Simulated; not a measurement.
# Work and stress of cleavage in Li2ZrN2

Theory: DFT PBEsol, scalar-relativistic, plane waves, PAW. Settings: plane waves to 420 eV, k-mesh 9×9×3 (Γ-centred), Gaussian smearing 0.05 eV. No spin polarisation. Energies are free energies at this smearing, counted from the undisturbed cell; pressure is positive in compression.

Reference structure (relaxed at this level; it needn't be the usual structure):

```
Li Zr N
1.0
    -3.25849    0.00000    0.00000
    -1.62925   -2.82194    0.00000
     0.00000    0.00000   10.83616
Li Zr N
4 2 4
Direct
  0.66667 0.66667 0.84259
  0.66667 0.66667 0.34259
  0.33333 0.33333 0.96001
  0.33333 0.33333 0.46001
  0.00000 0.00000 0.65130
  0.00000 0.00000 0.15130
  0.66667 0.66667 0.04002
  0.66667 0.66667 0.54002
  0.33333 0.33333 0.76258
  0.33333 0.33333 0.26258
```

The cut lies on the cell's a–b face, a (0 0 1) plane (indices in the standard cell, whose axes needn't be the Cartesian ones shown) of area 9.20 Å², between layers 0.87 Å apart. Vector c is lengthened by d along the normal with the atoms' Cartesian places fixed: one unrelaxed cut a cell. The traction is positive where the two halves pull on each other.

```csv
d (Å),energy (J/m²),traction (GPa)
-0.30,0.70,-51.5
-0.15,0.16,-22.0
0.00,0.00,0.0
0.25,0.34,25.4
0.50,1.18,39.8
0.75,2.26,45.4
1.00,3.39,44.1
1.50,5.34,32.5
2.00,6.59,18.0
3.00,7.55,4.3
4.50,7.83,0.8
6.00,7.90,0.3
```

Task: What are the work of separation and the cleavage stress, and do they fit the universal binding curve?

Result: The energy levels off near W ≈ 7.90 J/m² (the traction is down to 0.3 GPa), the energy of the two unrelaxed faces, 3.95 J/m² each on average. The largest sampled traction is 45.4 GPa at d = 0.75 Å, and a parabola through it and its two neighbours peaks at σ_max ≈ 45.8 GPa, d ≈ 0.83 Å. The curve E = W[1 − (1 + d/ℓ)exp(−d/ℓ)] peaks in traction at d = ℓ with σ_max = W/(eℓ); with 1 J/m² per Å = 10 GPa this W and σ_max give ℓ = 0.63 Å. A parabola through that curve at the same three d peaks at 0.65 Å, against 0.83 Å here, so the traction peaks further out than on that curve. The cut parts unlike faces (Li and N); in an ionic crystal that makes them polar, and the energy then depends on the thickness of the slab. The opened faces are metallic here, and spin polarisation, left out, could lower W. Real crystals break at far lower stress, because cracks concentrate it, and on the plane of lowest W, which needn't be this one.

The cut is rigid; relaxing the faces lowers these energies and usually the stresses.

The gap closes along the scan, which can put kinks into the curve.

Cost: 12 runs of about 5.6 core-minutes in all, on Arm Neoverse N1 (shared hosts).